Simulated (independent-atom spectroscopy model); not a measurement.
**Electron backscattering and penetration of Ag₂HgS₂**

Material: Ag₂HgS₂, density 7.847 g/cm³ (from a cell in the Crystallography Open Database). Monte Carlo simulation with 6000 electron tracks, free-atom Dirac elastic cross sections and the Joy-Luo stopping power; no straggling, secondaries or channelling.

Beam tilt 45° from the normal.

```
beam (keV)  backscatter coefficient  mean exit energy / beam energy  depth holding 99 % of tracks (nm)  median deposition depth (nm)  radius holding 90 % of exits (nm)
         7                     0.48                            0.77                                220                            59                                120
        25                     0.51                            0.79                               1700                           440                                910
        50                     0.53                            0.79                               5100                          1400                               2800
```

Run: 2.2 s of CPU time on 1 thread of Intel(R) Xeon(R) Processor @ 2.60GHz (shared host), peak memory 0.87 GiB.
